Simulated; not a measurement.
# TiSe2: energy and pressure over a range of volumes

One table from this session's results is given with a row withheld; the runs are named, their logs left out.

A COD entry behind a cell of this session may itself be a prediction, so a difference from it is no test against experiment.

Computed with an electronic-structure code (DFT PBE, scalar-relativistic, unless a step's input says otherwise).

## The starting structure

Symmetry: P-3m1, No. 164, trigonal system. Conventional cell: a = 3.536 Å, b = 3.536 Å, c = 6.004 Å, α = 90.00°, β = 90.00°, γ = 120.00°. Ti (site symmetry -3m) is surrounded by 6 Se at 2.55 Å. Se (site symmetry 3m) is surrounded by 3 Ti at 2.55 Å.

Coordinates:

```cif
data_structure
_symmetry_space_group_name_H-M 'P 1'
_symmetry_Int_Tables_number 1
_cell_length_a 3.5360
_cell_length_b 3.5360
_cell_length_c 6.0040
_cell_angle_alpha 90.000
_cell_angle_beta 90.000
_cell_angle_gamma 120.000
_cell_volume 65.01
loop_
_atom_site_label
_atom_site_type_symbol
_atom_site_fract_x
_atom_site_fract_y
_atom_site_fract_z
_atom_site_occupancy
Ti1 Ti 0.00000 0.00000 0.00000 1
Se1 Se 0.33333 0.66667 0.25520 1
Se2 Se 0.66667 0.33333 0.74480 1
```

Atoms are numbered in the order of the input: Ti1, Se2, Se3.

The first run:

File input.yaml:

```yaml
crystal:
  lattice:
    - [3.4638182501, 0.0, 0.0]
    - [-1.7319091251, 2.9997545988, 0.0]
    - [0.0, 0.0, 5.8814349967]
  atoms:
    - { symbol: Ti, position: [0.0, 0.0, 0.0] }
    - { symbol: Se, position: [0.3333333333, 0.6666666667, 0.2552] }
    - { symbol: Se, position: [0.6666666667, 0.3333333333, 0.7448] }
kpoints:
  mp_grid: { grid: [12, 12, 6] }
  band_path:
    path:
      - [0.0, 0.0, 0.0]
      - [0.5, 0.0, 0.0]
      - [0.3333333333, 0.3333333333, 0.0]
      - [0.0, 0.0, 0.0]
      - [0.0, 0.0, 0.5]
      - [0.5, 0.0, 0.5]
      - [0.3333333333, 0.3333333333, 0.5]
      - [0.0, 0.0, 0.5]
      - [0.5, 0.0, 0.5]
    npoints: 5
scf:
  occupations: { method: fermi_dirac, width: 0.03 }
hamiltonian:
  xc: pbe
  pseudopotentials: { kind: all_electron, lapw: { basis_error: 0.001 } }
output:
  forces: true
  stress: true
  eigenvalues: true
```

Launch:

```bash
> dft run input.yaml --threads 1 --pin off --max-ram 6144MiB --backend cpu --events-out ev --progress --plain --runs-dir out
```

Steps of the session up to this table: Volume × 0.94, LAPW; Volume × 0.94, PAW; Volume × 0.94, crystal datasets; Volume × 0.98, LAPW; Volume × 0.98, PAW; Volume × 0.98, crystal datasets; Volume × 1.01, LAPW; Volume × 1.01, PAW; Volume × 1.01, crystal datasets; Volume × 1.04, LAPW; Volume × 1.04, PAW; Volume × 1.04, crystal datasets.

One of the session's tables, all rows but one given; the rest of the session is left out.

It belongs to the step «The equation of state». 

```
          method  volume (Å³/atom)  pressure (GPa)  largest force (eV/Å)
            LAPW            20.371            7.49                 0.738
            LAPW            21.237            3.30                 0.272
            LAPW            21.888            0.67                 0.036
            LAPW            22.538           -1.59                 0.311
             PAW            20.371            7.49                 0.738
             PAW            21.237            3.30                 0.272
             PAW            21.888               ?                     ?
             PAW            22.538           -1.59                 0.311
crystal datasets            20.371            7.48                 0.738
crystal datasets            21.237            3.29                 0.272
crystal datasets            21.888            0.66                 0.035
crystal datasets            22.538           -1.60                 0.311
```

Q: Estimate the row for PAW, 21.888 from the others.

As computed: pressure (GPa): 0.67; largest force (eV/Å): 0.035.

To keep in mind: Shape and positions are held, so a fully relaxed modulus can be lower. Warnings in the runs' records: crystal datasets made, printed levels off.

Cost: 12 timed runs behind this (inputs of 3 atoms) needed 10 to 74 s of wall time each (median 26 s), on one thread of Arm Neoverse V1. The hosts were shared with other jobs. The program was a development build.
